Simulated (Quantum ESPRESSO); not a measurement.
# TaS2 (P6_3/mmc) in Quantum ESPRESSO: convergence with wavefunction cutoff

Aim: find how far wavefunction cutoff must go before the results for TaS2 settle, at PBEsol. This setting moves, with any that are tied to it; all else stays.

Everything below comes from runs of Quantum ESPRESSO 7.5. Logs are shortened: lines on timing, memory, paths and dates and some standing lists are left out, and cuts for length are marked.

### Step 1. Starting point

Symmetry: P6_3/mmc, No. 194, hexagonal system. The conventional cell has a = 3.339 Å, b = 3.339 Å, c = 12.551 Å, α = 90.00°, β = 90.00°, γ = 120.00°. Ta (site symmetry -6m2) has 6 S at 2.47 Å as nearest neighbours. Around S (site symmetry 3m) lie 3 Ta at 2.47 Å.

The cell is a database's computed one.

### Step 2. With wavefunction cutoff 23 Ry

pw.in reads:

```
&CONTROL
  calculation = 'scf'
  prefix = 'pwscf'
  outdir = './tmp'
  pseudo_dir = './pseudo'
  tprnfor = .true.
  tstress = .true.
  disk_io = 'nowf'
/
&SYSTEM
  ibrav = 0
  nat = 6
  ntyp = 2
  ecutwfc = 23
  nbnd = 34
  occupations = 'smearing'
  smearing = 'gaussian'
  degauss = 0.00999582
/
&ELECTRONS
  conv_thr = 1.2d-09
  electron_maxstep = 120
  mixing_beta = 0.5
/
ATOMIC_SPECIES
Ta   180.9479 Ta.upf
S     32.0600 S.upf
CELL_PARAMETERS angstrom
   3.3385202152    0.0000000000    0.0000000000
  -1.6692601076    2.8912433174    0.0000000000
   0.0000000000    0.0000000000   12.5510734900
ATOMIC_POSITIONS crystal
Ta     0.0000000000    0.0000000000    0.7500000000
Ta     0.0000000000    0.0000000000    0.2500000000
S      0.3333333333    0.6666666667    0.3734672200
S      0.6666666667    0.3333333333    0.8734672200
S      0.6666666667    0.3333333333    0.6265327800
S      0.3333333333    0.6666666667    0.1265327800
K_POINTS automatic
9 9 3 0 0 0
```

Potentials or basis: PseudoDojo 0.4.1 SR PBEsol standard.

Command:

```
> OMP_NUM_THREADS=1 pw.x -in pw.in > pw.out
```

Wall time 39 s (1 thread of Arm Neoverse N1, shared host); peak memory 0.06 GiB.

What came out:

```
Free energy            : -4740.4121 eV
Pressure               : -26.3 GPa
Largest force          : 0.003 eV/Å
Band gap on the k mesh : none (metal or under the smearing width)
```

### Step 3. With wavefunction cutoff 29 Ry

Changes to pw.in since step 2:

```diff
@@ -13,3 +13,3 @@
   ntyp = 2
-  ecutwfc = 23
+  ecutwfc = 29
   nbnd = 34
```

Potentials or basis: PseudoDojo 0.4.1 SR PBEsol standard.

Command:

```
> OMP_NUM_THREADS=1 pw.x -in pw.in > pw.out
```

Run time: 74 s. Hardware: 1 thread of Arm Neoverse N1, shared host; peak memory 0.08 GiB.

What came out:

- Free energy: -4745.0767 eV
- Pressure: -15.0 GPa
- Largest force: 0.049 eV/Å
- Band gap on the k mesh: none (metal or under the smearing width)

### Step 4. With wavefunction cutoff 35 Ry

Changes to pw.in since step 3:

```diff
@@ -13,3 +13,3 @@
   ntyp = 2
-  ecutwfc = 29
+  ecutwfc = 35
   nbnd = 34
```

Command:

```
> OMP_NUM_THREADS=1 pw.x -in pw.in > pw.out
```

Wall time 86 s (1 thread of Arm Neoverse N1, shared host); peak memory 0.1 GiB.

What came out:

- Free energy: -4746.9573 eV
- Pressure: -8.2 GPa
- Largest force: 0.067 eV/Å
- Band gap on the k mesh: none (metal or under the smearing width)

### Step 5. With wavefunction cutoff 41 Ry

Changes to pw.in since step 4:

```diff
@@ -13,3 +13,3 @@
   ntyp = 2
-  ecutwfc = 35
+  ecutwfc = 41
   nbnd = 34
```

Command:

```
> OMP_NUM_THREADS=1 pw.x -in pw.in > pw.out
```

It took 1.7 min on 1 thread of Arm Neoverse N1, shared host; peak memory 0.12 GiB.

Results:

```yaml
Free_energy: -4747.5761 eV
Pressure: -4.7 GPa
Largest_force: 0.079 eV/Å
Band_gap_on_the_k_mesh: none (metal or under the smearing width)
```

### Step 6. With wavefunction cutoff 46 Ry

Changes to pw.in since step 5:

```diff
@@ -13,3 +13,3 @@
   ntyp = 2
-  ecutwfc = 41
+  ecutwfc = 46
   nbnd = 34
```

Potentials or basis: PseudoDojo 0.4.1 SR PBEsol standard.

Command:

```
> OMP_NUM_THREADS=1 pw.x -in pw.in > pw.out
```

Wall time 2.6 min (1 thread of Arm Neoverse N1, shared host); peak memory 0.14 GiB.

Results (log left out):

| Quantity | Value |
| --- | --- |
| Free energy | -4747.7246 eV |
| Pressure | -3.4 GPa |
| Largest force | 0.079 eV/Å |
| Band gap on the k mesh | none (metal or under the smearing width) |

### Step 7. With wavefunction cutoff 52 Ry

Changes to pw.in since step 6:

```diff
@@ -13,3 +13,3 @@
   ntyp = 2
-  ecutwfc = 46
+  ecutwfc = 52
   nbnd = 34
```

Command:

```
> OMP_NUM_THREADS=1 pw.x -in pw.in > pw.out
```

It took 2.7 min on 1 thread of Arm Neoverse N1, shared host; peak memory 0.17 GiB.

The run converged. Its results:

```
Free energy            : -4747.7641 eV
Pressure               : -2.9 GPa
Largest force          : 0.079 eV/Å
Band gap on the k mesh : none (metal or under the smearing width)
```

### Step 8. With wavefunction cutoff 58 Ry

Changes to pw.in since step 7:

```diff
@@ -13,3 +13,3 @@
   ntyp = 2
-  ecutwfc = 52
+  ecutwfc = 58
   nbnd = 34
```

Command:

```
> OMP_NUM_THREADS=1 pw.x -in pw.in > pw.out
```

It took 2.8 min on 1 thread of Arm Neoverse N1, shared host; peak memory 0.2 GiB.

It converged, with:

| Item | Value |
| --- | --- |
| Free energy | -4747.7683 eV |
| Pressure | -2.9 GPa |
| Largest force | 0.079 eV/Å |
| Band gap on the k mesh | none (metal or under the smearing width) |

### Step 9. With wavefunction cutoff 70 Ry

Changes to pw.in since step 8:

```diff
@@ -13,3 +13,3 @@
   ntyp = 2
-  ecutwfc = 58
+  ecutwfc = 70
   nbnd = 34
```

Potentials or basis: PseudoDojo 0.4.1 SR PBEsol standard.

Command:

```
> OMP_NUM_THREADS=1 pw.x -in pw.in > pw.out
```

Wall time 4.4 min (1 thread of Arm Neoverse N1, shared host); peak memory 0.26 GiB.

The run converged. Its results:

| Property | Result |
| --- | --- |
| Free energy | -4747.7696 eV |
| Pressure | -2.9 GPa |
| Largest force | 0.080 eV/Å |
| Band gap on the k mesh | none (metal or under the smearing width) |

### Step 10. With wavefunction cutoff 87 Ry

Changes to pw.in since step 9:

```diff
@@ -13,3 +13,3 @@
   ntyp = 2
-  ecutwfc = 70
+  ecutwfc = 87
   nbnd = 34
```

Potentials or basis: PseudoDojo 0.4.1 SR PBEsol standard.

Command:

```
> OMP_NUM_THREADS=1 pw.x -in pw.in > pw.out
```

pw.out:

```text
This program is part of the open-source Quantum ESPRESSO suite
     for quantum simulation of materials; please cite
         "P. Giannozzi et al., J. Phys.:Condens. Matter 21 395502 (2009);
         "P. Giannozzi et al., J. Phys.:Condens. Matter 29 465901 (2017);
         "P. Giannozzi et al., J. Chem. Phys. 152 154105 (2020);
     in publications or presentations arising from this work. More details at

     Message from routine setup:
     using ibrav=0 with symmetry is DISCOURAGED, use correct ibrav instead

     G-vector sticks info
     --------------------
     sticks:   dense  smooth     PW     G-vecs:    dense   smooth      PW
     Sum         955     955    271                89619    89619   13677

     Using Slab Decomposition

     bravais-lattice index     =            0
     lattice parameter (alat)  =       6.3089  a.u.
     unit-cell volume          =     817.5534 (a.u.)^3
     number of atoms/cell      =            6
     number of atomic types    =            2
     number of electrons       =        50.00
     number of Kohn-Sham states=           34
     kinetic-energy cutoff     =      87.0000  Ry
     charge density cutoff     =     348.0000  Ry
     scf convergence threshold =      1.2E-09
     mixing beta               =       0.5000
     number of iterations used =            8  plain     mixing
     Exchange-correlation= PBESOL
                           (   1   4  10   8   0   0   0)

     celldm(1)=   6.308889  celldm(2)=   0.000000  celldm(3)=   0.000000
     celldm(4)=   0.000000  celldm(5)=   0.000000  celldm(6)=   0.000000

     crystal axes: (cart. coord. in units of alat)
               a(1) = (   1.000000   0.000000   0.000000 )
               a(2) = (  -0.500000   0.866025   0.000000 )
               a(3) = (   0.000000   0.000000   3.759472 )

     reciprocal axes: (cart. coord. in units 2 pi/alat)
               b(1) = (  1.000000  0.577350 -0.000000 )
               b(2) = (  0.000000  1.154701  0.000000 )
               b(3) = (  0.000000 -0.000000  0.265995 )

     PseudoPot. # 1 for Ta read from file:
     Ta.upf
     Pseudo is Norm-conserving + core correction, Zval = 13.0
     Generated using ONCVPSP code by D. R. Hamann
     Using radial grid of 1432 points,  8 beta functions with:
                l(1) =   0
                l(2) =   0
                l(3) =   1
                l(4) =   1
                l(5) =   2
                l(6) =   2
                l(7) =   3
                l(8) =   3

     PseudoPot. # 2 for S  read from file:
     S.upf
     Pseudo is Norm-conserving + core correction, Zval =  6.0
     Generated using ONCVPSP code by D. R. Hamann
     Using radial grid of 1146 points,  6 beta functions with:
                l(1) =   0
                l(2) =   0
                l(3) =   1
                l(4) =   1
                l(5) =   2
                l(6) =   2

     atomic species   valence    mass     pseudopotential
     Ta               13.00   180.94790     Ta( 1.00)
     S                 6.00    32.06000     S ( 1.00)

     24 Sym. Ops., with inversion, found (12 have fractional translation)

   Cartesian axes

     site n.     atom                  positions (alat units)
         1        Ta     tau(   1) = (   0.0000000   0.0000000   2.8196040  )
         2        Ta     tau(   2) = (   0.0000000   0.0000000   0.9398680  )
         3        S      tau(   3) = (  -0.0000000   0.5773503   1.4040396  )
         4        S      tau(   4) = (   0.5000000   0.2886751   3.2837756  )
         5        S      tau(   5) = (   0.5000000   0.2886751   2.3554325  )
         6        S      tau(   6) = (  -0.0000000   0.5773503   0.4756965  )

     number of k points=    24  Gaussian smearing, width (Ry)=  0.0100
                       cart. coord. in units 2pi/alat
        k(    1) = (   0.0000000   0.0000000   0.0000000), wk =   0.0082305
        k(    2) = (   0.0000000   0.0000000   0.0886649), wk =   0.0164609
        k(    3) = (   0.0000000   0.1283001   0.0000000), wk =   0.0493827
        k(    4) = (   0.0000000   0.1283001   0.0886649), wk =   0.0987654
        k(    5) = (   0.0000000   0.2566001   0.0000000), wk =   0.0493827
        k(    6) = (   0.0000000   0.2566001   0.0886649), wk =   0.0987654
[... 16 lines left out ...]
        k(   23) = (   0.3333333   0.5773503   0.0000000), wk =   0.0164609
        k(   24) = (   0.3333333   0.5773503   0.0886649), wk =   0.0329218

     Dense  grid:    89619 G-vectors     FFT dimensions: (  40,  40, 144)

     Initial potential from superposition of free atoms

     starting charge      49.9982, renormalised to      50.0000
     Starting wfcs are   36 randomized atomic wfcs

     Self-consistent Calculation

     iteration #  1     ecut=    87.00 Ry     beta= 0.50
     Davidson diagonalization with overlap
     ethr =  1.00E-02,  avg # of iterations =  3.2

     Threshold (ethr) on eigenvalues was too large:
     Diagonalizing with lowered threshold

     Davidson diagonalization with overlap
     ethr =  4.63E-04,  avg # of iterations =  2.3

     total energy              =    -348.89492787 Ry
     estimated scf accuracy    <       0.24803428 Ry

     iteration #  2     ecut=    87.00 Ry     beta= 0.50
     Davidson diagonalization with overlap
     ethr =  4.96E-04,  avg # of iterations =  2.0

     total energy              =    -348.91262734 Ry
     estimated scf accuracy    <       0.15121771 Ry

     iteration #  3     ecut=    87.00 Ry     beta= 0.50
     Davidson diagonalization with overlap
     ethr =  3.02E-04,  avg # of iterations =  2.1

     total energy              =    -348.94900233 Ry
     estimated scf accuracy    <       0.04767714 Ry
[... 47 lines left out ...]
     total energy              =    -348.95469454 Ry
     estimated scf accuracy    <       0.00000006 Ry

     iteration # 11     ecut=    87.00 Ry     beta= 0.50
     Davidson diagonalization with overlap
     ethr =  1.10E-10,  avg # of iterations =  2.1

     total energy              =    -348.95469456 Ry
     estimated scf accuracy    <          5.0E-09 Ry

     iteration # 12     ecut=    87.00 Ry     beta= 0.50
     Davidson diagonalization with overlap
     ethr =  1.01E-11,  avg # of iterations =  2.0

     End of self-consistent calculation

          k = 0.0000 0.0000 0.0000 ( 11231 PWs)   bands (ev):

   -59.1443 -59.1443 -25.6358 -25.6357 -25.5168 -25.5168 -25.5168 -25.5168
    -5.2993  -5.1306  -3.7685  -3.4467   2.7835   3.6782   6.3185   6.3185
     6.3413   6.3413   6.4765   7.4705   7.4705   7.4913   7.4913   8.4034
     9.5272  10.4370  11.9939  11.9939  12.1268  12.1268  12.1687  12.1687
    12.2416  12.2416

          k = 0.0000 0.0000 0.0887 ( 11254 PWs)   bands (ev):

   -59.1443 -59.1443 -25.6358 -25.6358 -25.5168 -25.5168 -25.5168 -25.5168
    -5.2621  -5.1785  -3.6839  -3.5239   2.9690   3.4039   6.3241   6.3241
     6.3355   6.3355   6.9111   7.4758   7.4758   7.4862   7.4862   7.7985
     9.9196  10.3104  12.0131  12.0131  12.0684  12.0685  12.2124  12.2124
    12.2378  12.2378

          k = 0.0000 0.1283 0.0000 ( 11226 PWs)   bands (ev):
[... 161 lines left out ...]
   -59.1292 -59.1292 -25.7428 -25.7428 -25.7059 -25.7059 -25.5709 -25.5709
    -3.2456  -3.2456  -3.0098  -3.0098   3.8276   3.8276   4.0002   4.2044
     4.7948   4.7948   5.4099   5.4099   5.9034   6.2878   7.0674   7.0674
     9.5006   9.5006  11.0957  11.1293  13.1057  13.1057  13.5144  13.5144
    14.7589  14.7589

          k = 0.3333 0.5774 0.0887 ( 11172 PWs)   bands (ev):

   -59.1292 -59.1292 -25.7428 -25.7428 -25.7059 -25.7059 -25.5709 -25.5709
    -3.2456  -3.2456  -3.0097  -3.0097   3.8194   3.8194   4.0454   4.1467
     4.8455   4.8455   5.3534   5.3534   6.0045   6.1957   7.0821   7.0821
     9.5116   9.5116  11.1049  11.1216  12.9067  12.9067  13.7909  13.7909
    14.6303  14.6303

     the Fermi energy is     8.8215 ev

!    total energy              =    -348.95469456 Ry
     estimated scf accuracy    <          6.4E-11 Ry
     smearing contrib. (-TS)   =      -0.00295938 Ry
     internal energy E=F+TS    =    -348.95173517 Ry

     The total energy is F=E-TS. E is the sum of the following terms:
     one-electron contribution =    -144.97924562 Ry
     hartree contribution      =      89.56171618 Ry
     xc contribution           =     -83.99650391 Ry
     ewald contribution        =    -209.53770182 Ry

     convergence has been achieved in  12 iterations

     Forces acting on atoms (cartesian axes, Ry/au):

     atom    1 type  1   force =    -0.00000000   -0.00000000    0.00000000
     atom    2 type  1   force =     0.00000000    0.00000000   -0.00000000
     atom    3 type  2   force =    -0.00000000    0.00000000   -0.00309763
     atom    4 type  2   force =     0.00000000    0.00000000   -0.00309763
     atom    5 type  2   force =     0.00000000   -0.00000000    0.00309763
     atom    6 type  2   force =    -0.00000000   -0.00000000    0.00309763

     Total force =     0.006195     Total SCF correction =     0.000022

     Computing stress (Cartesian axis) and pressure

          total   stress  (Ry/bohr**3)                   (kbar)     P=      -28.50
  -0.00024741   0.00000000   0.00000000          -36.40        0.00        0.00
   0.00000000  -0.00024741   0.00000000            0.00      -36.40        0.00
   0.00000000   0.00000000  -0.00008648            0.00        0.00      -12.72

=------------------------------------------------------------------------------=
   JOB DONE.
=------------------------------------------------------------------------------=
```

Run time: 6 min. Hardware: 1 thread of Arm Neoverse N1, shared host; peak memory 0.35 GiB.

Results:

```
Free energy            : -4747.7705 eV
Pressure               : -2.9 GPa
Largest force          : 0.080 eV/Å
Band gap on the k mesh : none (metal or under the smearing width)
```

### Step 11. Summary

```csv
wavefunction cutoff,"energy less the tightest run, at zero smearing (meV/atom)",pressure (GPa),largest force (eV/Å),SCF cycles,CPU time (s),peak memory (GiB)
23 Ry,1226.40,-26.30,0.003,12,39,0.06
29 Ry,448.95,-15.03,0.049,12,74,0.08
35 Ry,135.53,-8.25,0.067,12,86,0.1
41 Ry,32.39,-4.69,0.079,12,100,0.12
46 Ry,7.64,-3.42,0.079,12,150,0.14
52 Ry,1.07,-2.93,0.079,12,160,0.17
58 Ry,0.36,-2.85,0.079,12,170,0.2
70 Ry,0.15,-2.85,0.080,12,260,0.26
87 Ry,0.00,-2.85,0.080,12,360,0.35
```

Against the tightest run, the energy stays within 1 meV/atom from 58 Ry on; the pressure stays within 0.1 GPa from 52 Ry on; the largest force stays within 0.005 eV/Å from 41 Ry on. The tightest run that finished is the yardstick and may itself not be fully converged.

Caveats: this functional lacks dispersion, which binds the layers, so the pressure and a relaxed spacing across them are unreliable.
